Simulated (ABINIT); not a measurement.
# SnTe (Fm-3m) in ABINIT: further runs

One crystal, SnTe, is run at these levels: LDA, BLYP+D3; tasks: equation of state.

Program: ABINIT 10.8.3 (patched build). These are calculated values, not measurements. Logs are shortened: lines on timing, memory, paths and dates and some standing lists are left out, and cuts for length are marked. The log counts tension as positive stress, the text compression.

## 1. Starting point

It takes space group Fm-3m (No. 225, cubic). Conventional cell: a = 6.302 Å, b = 6.302 Å, c = 6.302 Å, α = 90.00°, β = 90.00°, γ = 90.00°. Around Te (site symmetry m-3m) lie 6 Sn at 3.15 Å. Sn (site symmetry m-3m) has 6 Te at 3.15 Å as nearest neighbours.

## 2. Equation of state, LDA

run.abi reads:

```
ndtset 7
getwfk -1
scalecart1 3*0.9795861087
scalecart2 3*0.9864848297
scalecart3 3*0.9932883884
scalecart4 3*1.0000000000
scalecart5 3*1.0066227096
scalecart6 3*1.0131594038
scalecart7 3*1.0196128224

pp_dirpath "./"
pseudos "Te.LDA_PW-JTH.xml, Sn.LDA_PW-JTH_sp.xml"

acell 8.4205719959 8.4205719959 8.4205719959
rprim
     0.0000000000     0.7071067812     0.7071067812
     0.7071067812     0.0000000000     0.7071067812
     0.7071067812     0.7071067812     0.0000000000
ntypat 2
znucl 52 50
natom 2
typat 1 2
xred
     0.5000000000     0.5000000000     0.5000000000
     0.0000000000     0.0000000000     0.0000000000

ecut 15.0
pawecutdg 30.0

kptopt 1
ngkpt 7 7 7
nshiftk 1
shiftk 0.0 0.0 0.0

ixc 7

nband 9
occopt 3
tsmear 0.00183747

nstep 100
tolvrs 1.0e-9

iomode 3
prtwf 1
prtden 0
prteig 0
prtebands 0
enunit 1
```

Potentials or basis: JTH PAW LDA v2.0 sp.

On the command line:

```bash
$ abinit run.abi > log 2>&1
```

run.abo:

```text
.Version 10.8.3 of ABINIT
 DATASET    1 : space group Fm -3 m (#225); Bravais cF (face-center cubic)
================================================================================
 Values of the parameters that define the memory need for DATASET  1.
     intxc =       0    ionmov =       0      iscf =      17    lmnmax =      13
     lnmax =       5     mgfft =      30  mpssoang =       3    mqgrid =    3001
     natom =       2  nloc_mem =       2    nspden =       1   nspinor =       1
    nsppol =       1      nsym =      48    n1xccc =       1    ntypat =       2
    occopt =       3   xclevel =       1
       mpw =        1117          nfft =       27000          nkpt =          20
 PAW method is used; the additional fine FFT grid is defined by:
   mgfftf=        45    nfftf =     91125
================================================================================
================================================================================
[... 71 lines left out ...]
 DATASET    7 : space group Fm -3 m (#225); Bravais cF (face-center cubic)
================================================================================
 Values of the parameters that define the memory need for DATASET  7.
     intxc =       0    ionmov =       0      iscf =      17    lmnmax =      13
     lnmax =       5     mgfft =      30  mpssoang =       3    mqgrid =    3001
     natom =       2  nloc_mem =       2    nspden =       1   nspinor =       1
    nsppol =       1      nsym =      48    n1xccc =       1    ntypat =       2
    occopt =       3   xclevel =       1
       mpw =        1267          nfft =       27000          nkpt =          20
 PAW method is used; the additional fine FFT grid is defined by:
   mgfftf=        45    nfftf =     91125
================================================================================
================================================================================

--------------------------------------------------------------------------------
------------- Echo of variables that govern the present computation ------------
--------------------------------------------------------------------------------
 -outvars: echo values of preprocessed input variables --------
            acell      8.4205719959E+00  8.4205719959E+00  8.4205719959E+00 Bohr
              amu      1.27600000E+02  1.18710000E+02
             ecut      1.50000000E+01 Hartree
           enunit           1
           getwfk          -1
              ixc           7
           jdtset        1    2    3    4    5    6    7
         kptrlatt        7    0    0      0    7    0      0    0    7
          kptrlen1     5.77407275E+01
          kptrlen2     5.81473657E+01
          kptrlen3     5.85483947E+01
          kptrlen4     5.89440040E+01
          kptrlen5     5.93343730E+01
          kptrlen6     5.97196719E+01
          kptrlen7     6.01000623E+01
            natom           2
            nband           9
           ndtset           7
            ngfft          30      30      30
          ngfftdg          45      45      45
             nkpt          20
            nstep         100
             nsym          48
           ntypat           2
           occopt           3
        pawecutdg      3.00000000E+01 Hartree
           prtden           0
        prtebands           0
           prteig           0
            rprim1     0.0000000000E+00  6.9267198023E-01  6.9267198023E-01
                       6.9267198023E-01  0.0000000000E+00  6.9267198023E-01
                       6.9267198023E-01  6.9267198023E-01  0.0000000000E+00
            rprim2     0.0000000000E+00  6.9755011263E-01  6.9755011263E-01
                       6.9755011263E-01  0.0000000000E+00  6.9755011263E-01
                       6.9755011263E-01  6.9755011263E-01  0.0000000000E+00
            rprim3     0.0000000000E+00  7.0236095512E-01  7.0236095512E-01
                       7.0236095512E-01  0.0000000000E+00  7.0236095512E-01
                       7.0236095512E-01  7.0236095512E-01  0.0000000000E+00
            rprim4     0.0000000000E+00  7.0710678120E-01  7.0710678120E-01
                       7.0710678120E-01  0.0000000000E+00  7.0710678120E-01
                       7.0710678120E-01  7.0710678120E-01  0.0000000000E+00
            rprim5     0.0000000000E+00  7.1178974407E-01  7.1178974407E-01
                       7.1178974407E-01  0.0000000000E+00  7.1178974407E-01
                       7.1178974407E-01  7.1178974407E-01  0.0000000000E+00
            rprim6     0.0000000000E+00  7.1641188486E-01  7.1641188486E-01
                       7.1641188486E-01  0.0000000000E+00  7.1641188486E-01
                       7.1641188486E-01  7.1641188486E-01  0.0000000000E+00
            rprim7     0.0000000000E+00  7.2097514092E-01  7.2097514092E-01
                       7.2097514092E-01  0.0000000000E+00  7.2097514092E-01
                       7.2097514092E-01  7.2097514092E-01  0.0000000000E+00
          spgroup         225
           tolvrs      1.00000000E-09
           tsmear      1.83747000E-03 Hartree
            typat      1  2
           useylm           1
           xangst1     3.0865288886E+00  3.0865288886E+00  3.0865288886E+00
                       0.0000000000E+00  0.0000000000E+00  0.0000000000E+00
           xangst2     3.1082657236E+00  3.1082657236E+00  3.1082657236E+00
                       0.0000000000E+00  0.0000000000E+00  0.0000000000E+00
           xangst3     3.1297027165E+00  3.1297027165E+00  3.1297027165E+00
                       0.0000000000E+00  0.0000000000E+00  0.0000000000E+00
           xangst4     3.1508499979E+00  3.1508499979E+00  3.1508499979E+00
                       0.0000000000E+00  0.0000000000E+00  0.0000000000E+00
           xangst5     3.1717171624E+00  3.1717171624E+00  3.1717171624E+00
                       0.0000000000E+00  0.0000000000E+00  0.0000000000E+00
           xangst6     3.1923133054E+00  3.1923133054E+00  3.1923133054E+00
                       0.0000000000E+00  0.0000000000E+00  0.0000000000E+00
           xangst7     3.2126470593E+00  3.2126470593E+00  3.2126470593E+00
                       0.0000000000E+00  0.0000000000E+00  0.0000000000E+00
            xcart1     5.8326942791E+00  5.8326942791E+00  5.8326942791E+00
                       0.0000000000E+00  0.0000000000E+00  0.0000000000E+00
            xcart2     5.8737709442E+00  5.8737709442E+00  5.8737709442E+00
                       0.0000000000E+00  0.0000000000E+00  0.0000000000E+00
            xcart3     5.9142809897E+00  5.9142809897E+00  5.9142809897E+00
                       0.0000000000E+00  0.0000000000E+00  0.0000000000E+00
            xcart4     5.9542435599E+00  5.9542435599E+00  5.9542435599E+00
                       0.0000000000E+00  0.0000000000E+00  0.0000000000E+00
            xcart5     5.9936767859E+00  5.9936767859E+00  5.9936767859E+00
                       0.0000000000E+00  0.0000000000E+00  0.0000000000E+00
            xcart6     6.0325978552E+00  6.0325978552E+00  6.0325978552E+00
                       0.0000000000E+00  0.0000000000E+00  0.0000000000E+00
            xcart7     6.0710230814E+00  6.0710230814E+00  6.0710230814E+00
                       0.0000000000E+00  0.0000000000E+00  0.0000000000E+00
             xred      5.0000000000E-01  5.0000000000E-01  5.0000000000E-01
                       0.0000000000E+00  0.0000000000E+00  0.0000000000E+00
            znucl       52.00000   50.00000

================================================================================

 chkinp: Checking input parameters for consistency, jdtset=   1.

 chkinp: Checking input parameters for consistency, jdtset=   2.

 chkinp: Checking input parameters for consistency, jdtset=   3.

 chkinp: Checking input parameters for consistency, jdtset=   4.
[... 31 lines left out ...]
 getcut: wavevector=  0.0000  0.0000  0.0000  ngfft=  30  30  30
         ecut(hartree)=     15.000   => boxcut(ratio)=   2.08837

 Fine grid specifications (used for densities):

 getcut: wavevector=  0.0000  0.0000  0.0000  ngfft=  45  45  45
         ecut(hartree)=     30.000   => boxcut(ratio)=   2.16343

--- Pseudopotential description ------------------------------------------------
- pspini: atom type   1  psp file is ./Te.LDA_PW-JTH.xml
 Pseudopotential format is: paw10
 basis_size (lnmax)=  4 (lmn_size=  8), orbitals=   0   0   1   1
 Spheres core radius: rc_sph= 2.31107438
 Shapefunction is SIN type: shapef(r)=[sin(pi*r/rshp)/(pi*r/rshp)]**2
 Radius for shape functions =  2.10488624
 Compensation charge density is not taken into account in XC energy/potential

- pspini: atom type   2  psp file is ./Sn.LDA_PW-JTH_sp.xml
 Pseudopotential format is: paw10
 basis_size (lnmax)=  5 (lmn_size= 13), orbitals=   0   0   1   1   2
 Spheres core radius: rc_sph= 2.70161971
 Shapefunction is SIN type: shapef(r)=[sin(pi*r/rshp)/(pi*r/rshp)]**2
 Radius for shape functions =  2.11181860
 Compensation charge density is not taken into account in XC energy/potential

   1.35780968E+03                                ecore*ucvol(ha*bohr**3)
--------------------------------------------------------------------------------

================================================================================

--- !BeginCycle
iteration_state: {dtset: 1, }
solver: {iscf: 17, nstep: 100, nline: 4, wfoptalg: 10, }
tolerances: {tolvrs: 1.00E-09, }
...

     iter   Etot(hartree)      deltaE(h)  residm     nres2
 ETOT  1  -12.089024474647    -1.209E+01 5.379E-02 3.856E-01
 ETOT  2  -12.128170469838    -3.915E-02 3.126E-03 4.199E-02
 ETOT  3  -12.127907952786     2.625E-04 7.220E-04 3.715E-03
 ETOT  4  -12.127907644751     3.080E-07 6.557E-04 2.960E-04
 ETOT  5  -12.127907436991     2.078E-07 7.146E-05 1.618E-05
 ETOT  6  -12.127907448827    -1.184E-08 6.542E-05 2.203E-06
 ETOT  7  -12.127907457576    -8.749E-09 6.790E-06 5.149E-08
 ETOT  8  -12.127907457090     4.860E-10 9.658E-06 5.042E-09
 ETOT  9  -12.127907457036     5.450E-11 1.775E-06 5.278E-11
[... 1189 lines left out ...]
 Cartesian components of stress tensor (hartree/bohr^3)
  sigma(1 1)=  1.32756208E-04  sigma(3 2)=  0.00000000E+00
  sigma(2 2)=  1.32756208E-04  sigma(3 1)=  0.00000000E+00
  sigma(3 3)=  1.32756208E-04  sigma(2 1)=  0.00000000E+00

-Cartesian components of stress tensor (GPa)         [Pressure= -3.9058E+00 GPa]
- sigma(1 1)=  3.90582250E+00  sigma(3 2)=  0.00000000E+00
- sigma(2 2)=  3.90582250E+00  sigma(3 1)=  0.00000000E+00
- sigma(3 3)=  3.90582250E+00  sigma(2 1)=  0.00000000E+00

== END DATASET(S) ==============================================================
================================================================================

 -outvars: echo values of variables after computation  --------
            acell      8.4205719959E+00  8.4205719959E+00  8.4205719959E+00 Bohr
           etotal1    -1.2127907457E+01
           etotal2    -1.2128147850E+01
           etotal3    -1.2128074091E+01
           etotal4    -1.2127720947E+01
           etotal5    -1.2127117560E+01
           etotal6    -1.2126290708E+01
           etotal7    -1.2125264163E+01
            fcart1    -0.0000000000E+00 -0.0000000000E+00 -0.0000000000E+00
                      -0.0000000000E+00 -0.0000000000E+00 -0.0000000000E+00
            fcart2    -0.0000000000E+00 -0.0000000000E+00 -0.0000000000E+00
                      -0.0000000000E+00 -0.0000000000E+00 -0.0000000000E+00
            fcart3    -0.0000000000E+00 -0.0000000000E+00 -0.0000000000E+00
                      -0.0000000000E+00 -0.0000000000E+00 -0.0000000000E+00
            fcart4    -0.0000000000E+00 -0.0000000000E+00 -0.0000000000E+00
                      -0.0000000000E+00 -0.0000000000E+00 -0.0000000000E+00
            fcart5    -0.0000000000E+00 -0.0000000000E+00 -0.0000000000E+00
                      -0.0000000000E+00 -0.0000000000E+00 -0.0000000000E+00
            fcart6    -0.0000000000E+00 -0.0000000000E+00 -0.0000000000E+00
                      -0.0000000000E+00 -0.0000000000E+00 -0.0000000000E+00
            fcart7    -0.0000000000E+00 -0.0000000000E+00 -0.0000000000E+00
                      -0.0000000000E+00 -0.0000000000E+00 -0.0000000000E+00
            rprim1     0.0000000000E+00  6.9267198023E-01  6.9267198023E-01
[... 30 lines left out ...]
           strten6     1.1049005842E-04  1.1049005842E-04  1.1049005842E-04
                       0.0000000000E+00  0.0000000000E+00  0.0000000000E+00
           strten7     1.3275620844E-04  1.3275620844E-04  1.3275620844E-04
                       0.0000000000E+00  0.0000000000E+00  0.0000000000E+00
           xangst1     3.0865288886E+00  3.0865288886E+00  3.0865288886E+00
                       0.0000000000E+00  0.0000000000E+00  0.0000000000E+00
           xangst2     3.1082657236E+00  3.1082657236E+00  3.1082657236E+00
                       0.0000000000E+00  0.0000000000E+00  0.0000000000E+00
           xangst3     3.1297027165E+00  3.1297027165E+00  3.1297027165E+00
                       0.0000000000E+00  0.0000000000E+00  0.0000000000E+00
           xangst4     3.1508499979E+00  3.1508499979E+00  3.1508499979E+00
                       0.0000000000E+00  0.0000000000E+00  0.0000000000E+00
           xangst5     3.1717171624E+00  3.1717171624E+00  3.1717171624E+00
                       0.0000000000E+00  0.0000000000E+00  0.0000000000E+00
           xangst6     3.1923133054E+00  3.1923133054E+00  3.1923133054E+00
                       0.0000000000E+00  0.0000000000E+00  0.0000000000E+00
           xangst7     3.2126470593E+00  3.2126470593E+00  3.2126470593E+00
                       0.0000000000E+00  0.0000000000E+00  0.0000000000E+00
             xred      5.0000000000E-01  5.0000000000E-01  5.0000000000E-01
                       0.0000000000E+00  0.0000000000E+00  0.0000000000E+00
 Calculation completed.
```

Wall time 35 s (1 thread of Arm Neoverse V1, shared host); peak memory 0.12 GiB.

Results:

* Equilibrium volume: 30.19 Å³/atom
* Bulk modulus: 51 GPa
* Pressure derivative of the bulk modulus: 4.5

Energy against volume, from the lowest point:
```
volume (Å³/atom)  energy (meV/atom)
          29.404               3.27
          30.030               0.00
          30.656               1.00
          31.281               5.81
          31.907              14.02
          32.532              25.27
          33.158              39.23
```

Caveat: pressures at fixed basis lie under the slope of the energies; this odd mesh misses L, where the gap lies, so gap, dielectric constants and Born charges aren't listed; this set keeps more shells in the core, which shifts pressures and gaps. LDA usually gives volumes a few per cent too small.

## 3. Equation of state, BLYP+D3

Edit run.abi of step 2 so:

```diff
@@ -11,5 +11,5 @@
 pp_dirpath "./"
-pseudos "Te.LDA_PW-JTH.xml, Sn.LDA_PW-JTH_sp.xml"
+pseudos "Te.GGA_PBE-JTH.xml, Sn.GGA_PBE-JTH.xml"
 
-acell 8.4205719959 8.4205719959 8.4205719959
+acell 4.455974803 4.455974803 4.455974803 Angstrom
 rprim
@@ -26,3 +26,3 @@
 
-ecut 15.0
+ecut 408.170794 eV
 pawecutdg 30.0
@@ -34,7 +34,8 @@
 
-ixc 7
+ixc -106131
+vdw_xc 6
 
-nband 9
+nband 14
 occopt 3
-tsmear 0.00183747
+tsmear 0.05 eV
```

Potentials or basis: JTH PAW PBE v2.0.

On the command line:

```bash
$ abinit run.abi > log 2>&1
```

Run time: 84 s. Hardware: 1 thread of Arm Neoverse V1, shared host; peak memory 0.14 GiB.

It converged, with:

* Equilibrium volume: 34.30 Å³/atom (rough: see the caveat)
* Bulk modulus: 38 GPa (rough)

Energy against volume, from the lowest point:
| volume (Å³/atom) | energy (meV/atom) |
| --- | --- |
| 29.404 | 104.02 |
| 30.030 | 74.88 |
| 30.656 | 51.08 |
| 31.281 | 32.16 |
| 31.907 | 17.61 |
| 32.532 | 7.06 |
| 33.158 | 0.00 |

Caveat: the cutoff is too short for stress, so the log's stress isn't used; pressures at fixed basis lie under the slope of the energies; this odd mesh misses L, where the gap lies, so gap, dielectric constants and Born charges aren't listed; the minimum lies near or beyond the end of the volumes run; the PAW data sets were made with another functional, which shifts forces and pressure a little. Spin-orbit coupling is left out, which matters for the levels of Te.
